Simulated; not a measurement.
Turn this script for the program through its Python package into the input file that the command-line program reads.

Notebook, run cell by cell (the value of a cell's last expression is shown):

```python
import warnings

import dft
import numpy as np
```

```python
warnings.simplefilter("ignore", dft.DeckWarning)

lattice = dft.Lattice.of(
    (-1.914, 2.1405, 3.4003),
    (2.0214, -1.8826, 3.3088),
    (1.9521, 1.9207, -3.2435),
)
sites = [
    ("Sr", (0.0014, 0.9971, 0.0025)),
    ("C", (0.4141, 0.4164, 0.004)),
    ("C", (0.5953, 0.5954, 0.01)),
]
xtal = dft.Crystal(lattice=lattice)
for symbol, position in sites:
    xtal = xtal.atom(symbol, position)

xtal.resolved().sites[-1]
```

    Site(symbol='C', position=(0.5953, 0.5954, 0.01), moment=None, axis=None, held=None, saved=None)

```python
# the calculation
calculation = (
    xtal.calculation()
    .functional(dft.Functional.PBESOL, dispersion="d3bjatm")
    .basis(470)
    .kpoints(3, 3, 3)  # the mesh must be finer for metals
    .occupations(dft.OccupationsMethod.FIXED)  # no smearing
    .eigensolver("davidson", mixed_precision=False)
    .scf(tolerance=1e-09, extra_bands=12, algorithm="density_mixing")
    .band_table()
    .density_of_states(energy_step=0.1, nscf_kmesh_spacing=0.3)
    .electric_field_gradient()
    .stress()  # GPa
)
out = calculation.run(threads=1)
r = out.report
```

    

```python
r["kweights"]
```

    [0.037037037037037035, 0.07407407407407407, 0.07407407407407407, 0.07407407407407407,
     0.07407407407407407, 0.07407407407407407, 0.07407407407407407, 0.07407407407407407,
     0.07407407407407407, 0.07407407407407407, 0.07407407407407407, 0.07407407407407407,
     0.07407407407407407, 0.07407407407407407]

```python
r["mixing_algorithm"], r["preconditioner"], r["eigensolver"]
```

    ('MSR1', 'none', 'davidson')

```python
n_atoms = len(r["lattice"]["sites"])
print("F =", round(r["free_energy_ev"], 4), "eV for", n_atoms, "atoms")
print("E(sigma -> 0) =", round(r["energy_sigma0_ev"], 4), "eV, TS =", round(r["entropy_ts_ev"], 5), "eV")
print("closed by", r["closed_by"], "after", r["n_iterations"], "iterations")
```

    F = -3985.5759 eV for 3 atoms
    E(sigma -> 0) = -3985.5759 eV, TS = 0.0 eV
    closed by deck_thresholds after 7 iterations

```python
# the band energy is the weighted sum of filled levels
eps, occ = np.array(r["eigenvalues_ev"]), np.array(r["occupations"])
wk = np.tile(r["kweights"], len(eps) // len(r["kweights"]))
print(f"sum of w f eps = {wk @ (eps * occ).sum(axis=1):.4f} eV, reported band energy {r['components']['e_band']:.4f} eV")
```

    sum of w f eps = -104.0724 eV, reported band energy -104.0724 eV

```python
dos = out.density_of_states()
energy = np.asarray(dos.energies_ev) - dos.fermi_ev
top = min(levels[-1] for levels in r["eigenvalues_ev"]) - dos.fermi_ev  # the computed bands end here
for spin, channel in enumerate(dos.channels):
    g = np.asarray(channel.g_bin_mean_per_ev)
    peak = np.where(np.abs(energy) < 8, g, 0).argmax()
    print(f"channel {spin}: g(E_F) = {np.interp(0.0, energy, g):.3f} states/eV, highest peak within 8 eV {g[peak]:.2f} at {energy[peak]:.2f} eV")
grid = np.arange(-6, min(4, top), 0.5)
columns = [grid] + [np.interp(grid, energy, ch.g_bin_mean_per_ev) for ch in dos.channels]
np.savetxt("dos_src2.dat", np.column_stack(columns), fmt="%.3f", header="E-EF (eV), states/eV by channel")
```

    channel 0: g(E_F) = 0.443 states/eV, highest peak within 8 eV 5.95 at -1.81 eV

```python
print("doubts on the final state:", r["published_state_doubts"] or "none")
print("warnings:", sorted({n["data"]["kind"] for n in out.notices if n["data"].get("severity") in ("warning", "doubt")}) or "none")
```

    doubts on the final state: none
    warnings: none

```python
for row in r["efg"]:
    print({k: round(v, 4) if isinstance(v, float) else v for k, v in row.items() if not isinstance(v, (list, dict))})
```

    {'site': 1, 'element': 'Sr', 'v_zz_1e21_v_m2': -5.9498, 'eta': 0.4179, 'by_run_symmetry': 'allowed', 'electrostatic_potential_v': -5507.493}
    {'site': 2, 'element': 'C', 'v_zz_1e21_v_m2': -7.059, 'eta': 0.0148, 'by_run_symmetry': 'allowed', 'electrostatic_potential_v': -415.6233}
    {'site': 3, 'element': 'C', 'v_zz_1e21_v_m2': -7.1074, 'eta': 0.015, 'by_run_symmetry': 'allowed', 'electrostatic_potential_v': -415.6409}

```python
# pressure is a third of the trace
sigma = r["stress_gpa"]
voigt = [sigma[0][0], sigma[1][1], sigma[2][2], sigma[1][2], sigma[0][2], sigma[0][1]]
print("stress xx yy zz yz xz xy (GPa, compression positive):", " ".join(f"{s:.3f}" for s in voigt))
print("P =", round(10 * float(np.mean(voigt[:3])), 2), "kbar")
```

    stress xx yy zz yz xz xy (GPa, compression positive): 0.049 -1.217 20.800 0.523 0.259 -0.771
    P = 65.44 kbar

`input.yaml`:
```yaml
crystal:
  lattice:
    - [-1.914, 2.1405, 3.4003]
    - [2.0214, -1.8826, 3.3088]
    - [1.9521, 1.9207, -3.2435]
  atoms:
    - { symbol: Sr, position: [0.0014, 0.9971, 0.0025] }
    - { symbol: C, position: [0.4141, 0.4164, 0.004] }
    - { symbol: C, position: [0.5953, 0.5954, 0.01] }
basis:
  ecutwfc: 470.0
kpoints:
  mp_grid: { grid: [3, 3, 3] }
hamiltonian:
  xc: pbesol
  dispersion: d3bjatm
scf:
  algorithm: density_mixing
  n_extra_bands: 12
  convergence: { dr2_threshold: 1.0e-09 }
  occupations: { method: fixed }
  eigensolver: { kind: davidson, mixed_precision: false }
output:
  dos: { de: 0.1, nscf_kmesh: { kspacing: 0.3 } }
  efg: {}
  stress: true
  eigenvalues: true
```

Launched from the shell:
```console
$ dft run input.yaml --threads 1 --pin off --max-ram 3072MiB --backend cpu --events-out ev --progress --plain --runs-dir out
Warning: output.stress: scf.convergence.dr2_threshold = 1e-9 eV is looser than the 3e-10 eV advised for a printed stress (1e-10 eV for each atom of the cell: 3). What an SCF threshold leaves in a stress goes as its square root, and in the free energy as the threshold itself, and one threshold admits the most on a small cell: of the crystals measured, under no hybrid functional and no lock of the [...]
scf.n_extra_bands = 12 over 9 filled bands (N_el = 18.0): the run solves 21 bands
Sr: output.efg is read without spin–orbit coupling, which moves field gradients at and beside such atoms by some per cent and up to a factor of two; PAW files take it under magnetization.noncollinear and magnetization.spin_orbit
Engine: dft, aarch64-unknown-linux-gnu
Pseudopotentials: kind: paw
Pseudopotential: Sr, paw, valence charge 10, recommended cutoff 420 eV (normal), Sr.paw
Pseudopotential: C, paw, valence charge 4, recommended cutoff 420 eV (normal), C.paw
Functional definition: PBEsol
  exchange = pbesol_x
  correlation = pbesol_c
davidson cushion auto → on  (no smearing: the cushion is to keep the highest requested band from converging to the state above it; pin scf.eigensolver.cushion to override)
Crystal: 3 atoms, lattice volume = 54.034 Å³
Basis set: ecut = 470 eV, 1247 PW (Γ)
Bands: 21, of which v1, the nominal top of the filled ones, is band 9 counted from 1 (8 counted from 0)
Symmetry: 1 space group operations
Space group: P1 (ITA 1), of the structure as read, at distance tolerance 3.8e-5 Å
k-points: 14 of 27 (time reversal used)
Non-local potential: Sr, projectors of the file, l = 0: 3, l = 1: 2, l = 2: 2
Non-local potential: C, projectors of the file, l = 0: 2, l = 1: 2, l = 2: 1
PAW form: soft (Blöchl's): semilocal exchange-correlation on the pseudo side does not see the compensation charge
PAW frozen core: Sr, regenerated for the run's functional, and the local potential with it (the file was generated under x = pbe(κ = 0.804, μ = 0.2195149727645171), c = pbe(β = 0.06672455060314922))
PAW frozen core: C, regenerated for the run's functional, and the local potential with it (the file was generated under x = pbe(κ = 0.804, μ = 0.2195149727645171), c = pbe(β = 0.06672455060314922))
PAW one-centre angular grid: Sr, 110 points (default); XC on 64 Gauss nodes
PAW one-centre angular grid: C, 110 points (default); XC on 64 Gauss nodes
Initial density: superposition of atomic densities (neutral atoms: chi_scale 0, normalization atom), corrected by the library's trained network
Initial wavefunctions: pseudopotential atomic-orbital guess
Functional: x = pbesol(κ = 0.804, μ = 0.12345679012345678), c = pbesol(β = 0.046)
SCF iter   1: F=—  HF=-3985.579580 eV  |F-HF|=—  |Δ(HF+E_count)|=         —  Δρ=5.57e-3  dr2=2.06e-2  ethr=1.77e-3  ⟨swp⟩=7.9  Hψ=1615  notcnv=0
preconditioner: auto → none  [insulator: Δε(μ)=1.950 eV  Ē_g=17.711 eV  n_scr=14 (ndim 8)  ℏωp=20.2 eV  f_vac=0.000  ε∞_Penn≈2.3]
iter 2 solved again at ethr=7.43e-6 eV; its pass at ethr=1.15e-4 eV (dr2=1.34e-3 eV) is discarded
SCF iter   2: F=—  HF=-3985.575604 eV  |F-HF|=—  |Δ(HF+E_count)|=   3.98e-3  Δρ=1.59e-3  dr2=1.34e-3  ethr=7.43e-6  ⟨swp⟩=2.1  Hψ=1446  notcnv=0
SCF iter   3: F=—  HF=-3985.575602 eV  |F-HF|=—  |Δ(HF+E_count)|=   1.40e-6  Δρ=6.80e-4  dr2=1.20e-4  ethr=7.43e-6  ⟨swp⟩=3.0  Hψ=735  notcnv=0
SCF iter   4: F=—  HF=-3985.575834 eV  |F-HF|=—  |Δ(HF+E_count)|=   2.31e-4  Δρ=1.66e-4  dr2=7.77e-6  ethr=6.69e-7  ⟨swp⟩=3.0  Hψ=735  notcnv=0
SCF iter   5: F=—  HF=-3985.575854 eV  |F-HF|=—  |Δ(HF+E_count)|=   1.97e-5  Δρ=1.14e-4  dr2=9.91e-6  ethr=4.32e-8  ⟨swp⟩=3.0  Hψ=889  notcnv=0
SCF iter   6: F=—  HF=-3985.575852 eV  |F-HF|=—  |Δ(HF+E_count)|=   1.86e-6  Δρ=5.67e-6  dr2=1.73e-8  ethr=4.32e-8  ⟨swp⟩=2.4  Hψ=665  notcnv=0
SCF iter   7: F=-3985.575852 eV  HF=-3985.575852 eV  |F-HF|=3.37e-10  |Δ(HF+E_count)|=   1.34e-8  Δρ=1.36e-6  dr2=4.16e-10  ethr=9.62e-11  ⟨swp⟩=4.1  Hψ=1016  notcnv=0
SCF 1 converged in 7 iterations: F = -3985.575852 eV  dr2 = 4.16e-10
  Residual-converged pass: ⟨swp⟩=4.0  Hψ=680  notcnv=0  max |occ|·‖R‖ = 5.8e-7 eV (tolerance 6.7e-7 eV)  dr2=4.21e-10  dr2_onsite=9.84e-11  max |Δocc| = 0.0e0
  greatest PAW one-centre occupation: 0.987 electrons in one spin orbital (limit 2), on the Sr atom at site 0 (counted from 0), in its partial waves of l = 0
NSCF: frozen V_eff on 170 k-points
SCF converged after 7 iterations
Free energy (F): -3985.575852 eV
Harris-Foulkes:  -3985.575852 eV  (|F-HF|=3.37e-10)
Internal energy: -3985.575852 eV  (E = F + TS)
E sigma→0 (E₀):  -3985.575852 eV
Fermi energy:    5.056572 eV
--- Per-component energies (eV) ---
  E_band       = -104.072390
  E_kinetic    = 422.494700
  E_local      = -896.443777  (includes V_loc(G=0)·N_el)
  E_nonlocal   = 261.487082
  E_hartree    = 221.258014
  E_xc         = -266.359607
  E_vxc        = -279.048130  (∫ρ·V_xc dr)
  E_paw        = -2835.099833  (= ΣΔE_a)
  E_vpaw       = -55.078113  (= ΣTr[D̂ρ^β])
  E_aug_tail   = 0.000008  (compensation charges beyond the density's cutoff)
  E_ewald      = -892.601609
  E_disp       = -0.487380  (pairwise vdW)
  E_core_change = 0.176548  (= ΣΔE_core)
  E_smearing   = -0.000000  (= −TS)
  E_closure    = 0.000000  (closes the sum)
  Σ components = -3985.575852   (vs F -3985.575852, Δ=0.00e0)
--- Stress (GPa, compression-positive) ---
        0.048516      -0.770895       0.259098
       -0.770895      -1.216748       0.523002
        0.259098       0.523001      20.800094
  P = ⅓ Tr σ = 6.5440 GPa (65.440 kbar)
--- PAW observables at the nuclei: V_zz in 10²¹ V/m², potentials from the cell's mean, atoms counted from 1 ---
  atom   1  Sr V_zz =    -5.949761   η = 0.4179   by run symmetry: allowed
            electrostatic potential = -5507.492997 V   contact ρ = none
  atom   2  C  V_zz =    -7.059012   η = 0.0148   by run symmetry: allowed
            electrostatic potential = -415.623317 V   contact ρ = none
  atom   3  C  V_zz =    -7.107405   η = 0.0150   by run symmetry: allowed
            electrostatic potential = -415.640926 V   contact ρ = none
--- Band table (eV; the first three rows and the last of 14) ---
  k-point 0: bands = ["-27.8291", "-9.8452", "-9.8362", "-9.7255", "-7.6491", "2.8181", "3.0779", "3.9930", "4.0380", "8.5264", "8.9380", "9.8058", "10.7615", "12.0301", "14.6010", "15.1368", "15.9787", "16.2799", "19.1801", "23.3476", "23.8149"]
  k-point 1: bands = ["-27.8027", "-10.1607", "-9.9825", "-9.7818", "-7.3291", "2.5916", "2.6827", "3.7556", "4.0635", "7.1031", "11.9109", "12.3659", "12.7789", "12.9383", "14.1782", "15.0664", "16.0614", "16.5196", "18.5470", "19.7367", "20.0624"]
  k-point 2: bands = ["-27.8118", "-10.2945", "-9.8268", "-9.7734", "-7.1190", "1.6720", "3.0071", "3.3563", "4.5150", "9.4626", "10.1296", "11.4867", "12.4657", "13.0170", "13.8408", "14.2671", "14.4302", "17.6949", "19.3724", "20.1930", "20.3255"]
  k-point 13: bands = ["-27.8044", "-10.2778", "-9.9172", "-9.8431", "-7.1023", "1.9139", "2.6138", "3.1986", "4.7616", "10.4473", "10.6833", "11.7469", "13.0342", "13.3017", "13.6035", "14.3505", "15.0037", "16.4830", "18.0177", "18.4368", "21.2841"]
```

Notes:
- These settings explore the input space; cutoff and mesh may be short of convergence.
- Along an axis with an odd division the mesh misses the point at one half; a gap read on a finite mesh is an upper bound on this functional's gap.
- Semilocal gaps usually lie well under measured ones.
- With fixed filling the reported Fermi level is the top filled level among the k-points of the SCF.
- Energy and stress may still move on a finer k-point mesh.
- The crystal has a gap of about 2.05 eV on the mesh; bins of finite width blur the band edges.
- The cell is a database structure, distorted on purpose.
- Levels are Kohn-Sham eigenvalues on this mesh, without spin-orbit coupling.
- The density of states is complete only as far up as bands were computed.
- The script silences the warnings on its input, which a real study should read.
- Hardware and time: 16 s on 1 thread of Arm Neoverse V1, on a shared host, peak memory 0.42 GiB.

(Lines on the test bed's own set-up are left out of the output.)
